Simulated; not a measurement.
A plane-wave DFT run (scalar-relativistic PAW potentials unless the input names others): input and command.

```yaml
crystal:
  lattice:
    - [0.0010218807, 0.0004144881, -3.2840737078]
    - [-0.0028228455, -6.1529427496, 0.0001337043]
    - [-5.6309660308, 0.0100471325, -0.0026371602]
  atoms:
    - { symbol: Sn, position: [0.3756622112, 8.16422e-05, 0.5002476069] }
    - { symbol: Sn, position: [0.8751298359, 0.5000661071, -0.0002341806] }
    - { symbol: Sn, position: [0.3743913241, 0.4999696675, 0.5002482871] }
    - { symbol: Sn, position: [-0.1251833712, -0.0001174168, -0.0002617135] }
basis:
  ecutwfc: 420
kpoints:
  mp_grid: { grid: [10, 6, 6] }
hamiltonian:
  xc: pbe
scf:
  occupations: { method: fermi_dirac, width: 0.3 }
  n_extra_bands: 0
  max_iter: 50
output:
  forces: true
  eigenvalues: true
  stress: true
```

```bash
dft run input.yaml --threads 2 --pin off --max-ram 5120MiB --backend cpu --events-out ev --progress --plain --runs-dir out
```

**Question.** Will this input run?

**Answer.** The program refuses it, because of too few bands (scf.n_extra_bands: not typed → 0). Also changed, but not at fault: scf.occupations: {"method": "gaussian", "width": 0.15} → {"method": "fermi_dirac", "width": 0.3}. With the sound run's settings it is accepted.

Abridged log:
```
Error: inconsistent input (scf.n_extra_bands, scf.occupations.method): n_bands = 28 leaves no empty band above the 28 bands per channel that the deck's 56 electrons occupy, and the occupations search for the Fermi level (a smearing at a finite width, or tetrahedra): a level found among occupied bands alone can fill a metal as an insulator; raise scf.n_extra_bands until at least 29 bands are solved (omitted, it auto-derives to 37) (see scf.n_extra_bands in the input reference)
```